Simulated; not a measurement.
# GaN with Ca replacing Ga, one structure, two calculations

Cell: a supercell of GaN (wurtzite type, P6_3mc) built from a COD entry, with the ions relaxed around the defect (PBE).

```
Ca Ga N
1.0
     6.36000    0.00000    0.00000
    -4.77000    8.26188    0.00000
     0.00000    0.00000   10.33200
Ca Ga N
1 23 24
Direct
  0.16941 0.22945 0.00093
  0.16620 0.22181 0.49869
  0.16725 0.55701 0.99836
  0.16467 0.55596 0.49941
  0.17193 0.89196 0.99860
  0.16623 0.88734 0.49968
  0.66202 0.21634 0.99688
  0.66743 0.22278 0.50040
  0.67300 0.56104 0.99772
  0.67045 0.55668 0.49945
  0.65963 0.88547 0.99708
  0.66388 0.88599 0.49985
  0.33403 0.11040 0.25399
  0.33515 0.10971 0.74798
  0.33467 0.44527 0.25444
  0.33744 0.44935 0.74614
  0.33240 0.77682 0.24805
  0.33161 0.77698 0.75133
  0.83120 0.10941 0.25353
  0.82780 0.10832 0.74801
  0.83223 0.44277 0.24722
  0.83331 0.44381 0.75052
  0.83381 0.77792 0.24788
  0.83433 0.77786 0.75074
  0.16654 0.22193 0.21444
  0.16646 0.22282 0.68894
  0.16649 0.55406 0.18800
  0.16370 0.55649 0.68593
  0.16751 0.88931 0.18840
  0.16532 0.88693 0.68628
  0.66557 0.22026 0.18787
  0.66854 0.22442 0.68595
  0.66640 0.55517 0.18756
  0.67220 0.55697 0.68619
  0.66559 0.88798 0.18743
  0.66335 0.88479 0.68673
  0.33488 0.10935 0.44245
  0.34488 0.10120 0.92991
  0.33625 0.44759 0.44288
  0.36003 0.47736 0.92738
  0.33215 0.77680 0.43628
  0.32527 0.77477 0.93866
  0.82855 0.10828 0.44229
  0.80029 0.09620 0.92987
  0.83290 0.44375 0.43562
  0.83199 0.44242 0.93913
  0.83403 0.77796 0.43631
  0.84099 0.78274 0.93860
```

Atoms are numbered from 1 in the order listed; like atoms form one site, named after its first atom.

First run. Method: Kohn–Sham DFT, PBE, plane waves and PAW, scalar-relativistic, 420 eV cutoff, Γ-centred 4×3×2 k-points, Fermi–Dirac smearing 0.01 eV, cell charge -1.

| site | atom | V_zz (10²¹ V/m²) | η |
| --- | --- | --- | --- |
| Ca | 1 | -0.91 | 0.95 |
| Ga2 | 2 | 1.30 | 0.09 |
| Ga7 | 7 | 5.51 | 0.10 |
| Ga8 | 8 | -0.74 | 0.65 |
| Ga13 | 13 | -3.15 | 0.34 |
| Ga15 | 15 | -2.99 | 0.49 |
| Ga19 | 19 | -3.14 | 0.30 |
| N25 | 25 | -5.91 | 0.03 |
| N38 | 38 | -5.92 | 0.13 |
| N40 | 40 | -6.06 | 0.02 |
| N41 | 41 | -0.13 | 0.79 |
| N42 | 42 | -1.26 | 0.72 |
| N44 | 44 | -6.05 | 0.06 |
| N47 | 47 | 0.13 | 0.53 |

Second run. The same atoms and settings, except that the functional is r2SCAN and the cutoff is 500 eV.

Task: Given the first result, estimate the second.

Result: 

| site | atom | V_zz | η | change of V_zz |
| --- | --- | --- | --- | --- |
| Ca | 1 | 0.92 | 0.99 | – |
| Ga2 | 2 | 1.41 | 0.08 | +0.11 |
| Ga7 | 7 | 5.58 | 0.10 | +0.07 |
| Ga8 | 8 | -0.72 | 0.68 | +0.02 |
| Ga13 | 13 | -3.24 | 0.30 | -0.09 |
| Ga15 | 15 | -3.08 | 0.45 | -0.09 |
| Ga19 | 19 | -3.23 | 0.27 | -0.09 |
| N25 | 25 | -6.04 | 0.03 | -0.13 |
| N38 | 38 | -6.06 | 0.13 | -0.14 |
| N40 | 40 | -6.19 | 0.02 | -0.13 |
| N41 | 41 | -0.14 | 0.64 | -0.01 |
| N42 | 42 | -1.33 | 0.71 | -0.07 |
| N44 | 44 | -6.18 | 0.06 | -0.13 |
| N47 | 47 | 0.12 | 0.67 | -0.01 |

The largest change of V_zz along a kept axis is on N38, from -5.92 to -6.06. In per cent, |V_zz| changes by -3 to +9 on Ga, +2 to +6 on N (all sites that start above 0.5, bar those whose gradient vanishes or changes sign or whose main axis turns by over 40°). Where |V_zz| stays above 0.1 and the axes keep their order, η moves most on N41, from 0.79 to 0.64. On Ca the largest principal value lies along another axis in the second run, so the two V_zz can't be compared directly. The table leaves out 34 of the 48 sites, with |V_zz| up to 3.87; their tensors move by 0.09 at most along any direction. The statements above cover all sites.

The defect repeats with the cell of 48 atoms, so it feels its images: sites between two images don't show the values beside a lone defect, and zeros or small values of η there can come from the images' arrangement. Ga and N carry a gradient in the pure host already, so the values there aren't the defect's effect alone. A uniform background compensates the cell's charge.
For the first run: The cell keeps the host's lattice, where the PBE pressure is 10 GPa (in a charged cell this depends on the convention for the mean potential).

Of two timed runs behind this (inputs of 48 atoms), the shorter took 4.5 min of wall time and the longer 6.3 min, on 4 threads of Arm Neoverse V1 or Arm Neoverse V2. Launch command: `dft run input.yaml --threads 4 --pin off --max-ram 8192MiB --backend cpu --events-out ev --progress --plain --runs-dir out`. The machines were shared, so the times are rough. The program was a development build.
